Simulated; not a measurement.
SiP₂: pressure against volume

A database entry relaxed whole under r2SCAN (Pa-3):

```
Si P
1.0
     5.72622    0.00000    0.00000
     0.00000    5.72622    0.00000
     0.00000    0.00000    5.72622
Si P
4 8
Direct
  0.00000 0.00000 0.00000
  0.50000 0.00000 0.50000
  0.50000 0.50000 0.00000
  0.00000 0.50000 0.50000
  0.39142 0.39142 0.39142
  0.10858 0.60858 0.89142
  0.89142 0.10858 0.60858
  0.60858 0.89142 0.10858
  0.60858 0.60858 0.60858
  0.89142 0.39142 0.10858
  0.10858 0.89142 0.39142
  0.39142 0.10858 0.89142
```

The cell was scaled uniformly, its shape held, and the atoms relaxed at each volume with plane-wave PAW DFT (r2SCAN, 500 eV, 6×6×6 Γ-centred mesh, fermi-dirac occupations of width 0.100 eV; no spin, no spin-orbit coupling). One row is withheld.

```csv
volume (Å³/atom),energy over the lowest (meV/atom),pressure (GPa)
14.708,23.5,8.49
15.021,10.1,5.35
15.334,2.4,2.53
15.647,0.0,0.00
15.960,2.2,-2.23
16.273,?,?
16.585,18.7,-6.01
```

Fit the pressures of the other rows to the third-order Birch-Murnaghan form.

With f = [(V₀/V)^(2/3) − 1]/2 and P = 3B₀f(1 + 2f)^(5/2)[1 + 3(B₀′ − 4)f/2], least squares gives V₀ = 15.65 Å³ an atom, B₀ = 118 GPa and B₀′ = 4.7; the rows miss the fit by 0.01 GPa. The slope of the energies differs from these pressures by less than 0.05 GPa.

What does the withheld row hold?

The fit gives -4.23 GPa at 16.273 Å³; the run gave -4.23 GPa and 8.6 meV an atom.

Caveats: the shape of the cell was held; 0 K, fixed nuclei; the symmetry was kept, and this need not be the phase that is stable at 0 K; one mesh for all volumes; pressure is positive in compression.

Time and hardware: 8 timed runs behind this (inputs of 12 atoms) took 19 to 33 s of wall time each (median 27 s), on 4 threads of Arm Neoverse V2. Launch command: `dft run input.yaml --threads 4 --pin off --max-ram 10240MiB --backend cpu --events-out ev --progress --plain --runs-dir out`. The hosts were shared with other jobs. The program was a development build.
